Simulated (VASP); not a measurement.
A run of VASP 6.6.1 is set up as follows.

File POSCAR:

```
NaHO
1.0
    1.9056533842      1.1002294943      2.5405123348
   -1.9056533842      1.1002294943      2.5405123348
    0.0000000000     -2.2004589887      2.5405123348
Na O H
1 1 1
Direct
    0.0140300000      0.0140300000      0.0140300000
    0.4858690000      0.4858690000      0.4858690000
    0.6133060000      0.6133060000      0.6133060000
```

File INCAR.step1:

```
SYSTEM = NaHO
  PREC = Accurate
  ENCUT = 500
  EDIFF = 1E-8
  ISMEAR = 0
  SIGMA = 0.01
  LREAL = .False.
  LASPH = .True.
  NELM = 100
  ALGO = Normal
  LWAVE = .True.
  LCHARG = .False.
  GGA = PS
```

Contents of INCAR.step2:

```
SYSTEM = NaHO
  PREC = Accurate
  ENCUT = 500
  EDIFF = 1E-8
  ISMEAR = 0
  SIGMA = 0.01
  LREAL = .False.
  LASPH = .True.
  NELM = 1
  ALGO = Exact
  LWAVE = .True.
  LCHARG = .False.
  GGA = PS
  NBANDS = 86
  LOPTICS = .True.
  ISTART = 1
```

INCAR.step3

```
SYSTEM = NaHO
  PREC = Accurate
  ENCUT = 500
  EDIFF = 1E-8
  ISMEAR = 0
  SIGMA = 0.01
  LREAL = .False.
  LASPH = .True.
  ALGO = EVGW0
  LWAVE = .True.
  LCHARG = .False.
  GGA = PS
  NELMGW = 1
  NBANDS = 86
  ENCUTGW = 150
  NOMEGA = 48
  PRECFOCK = Fast
  ISTART = 1
  NBANDSGW = 16
```

INCAR.step4

```
SYSTEM = NaHO
  PREC = Accurate
  ENCUT = 500
  EDIFF = 1E-8
  ISMEAR = 0
  SIGMA = 0.01
  LREAL = .False.
  LASPH = .True.
  ALGO = BSE
  LWAVE = .False.
  LCHARG = .False.
  GGA = PS
  NBANDS = 86
  ENCUTGW = 150
  NBANDSO = 4
  NBANDSV = 6
  ANTIRES = 0
  OMEGAMAX = 20
  PRECFOCK = Fast
  ISTART = 1
  NBSEEIG = 10
```

Contents of KPOINTS:

```
regular mesh
0
Gamma
  5 5 5
  0 0 0
```

Potentials or basis: VASP PAW PBE potentials, release 64 (Na_sv_GW, O_GW, H_GW).

Launch:

```sh
$ cat potpaw_PBE.64/Na_sv_GW/POTCAR potpaw_PBE.64/O_GW/POTCAR potpaw_PBE.64/H_GW/POTCAR > POTCAR
$ cp INCAR.step1 INCAR
$ mpirun -np 1 vasp_std > vasp.out
$ cp INCAR.step2 INCAR
$ mpirun -np 1 vasp_std > vasp.out
$ cp INCAR.step3 INCAR
$ mpirun -np 1 vasp_std > vasp.out
$ cp INCAR.step4 INCAR
$ mpirun -np 1 vasp_std > vasp.out
```

**Question.** What does it give for the quasiparticle gap?

**Answer.** 6.10 eV.

**Question.** What does it give for the least direct quasiparticle gap?

**Answer.** 6.10 eV.

**Question.** Predict the band gap on the k mesh, mean-field level.

**Answer.** 3.22 eV, direct.

Lowest excitation energies (eV) and strengths:
```csv
energy,strength
4.858,7.14
4.858,7.14
5.910,8.25
5.910,8.25
6.198,0
6.268,0.0033
6.268,0.0033
6.360,0
6.669,0.548
6.669,0.548
```

Caveat: bands, screening cutoff and mesh are small and nothing is extrapolated, so the quasiparticle values aren't converged.

The VASP run behind this (3 atoms in its input) took 3 min on one MPI rank of Intel Xeon 6975P-C (Granite Rapids). The host was shared with other jobs.
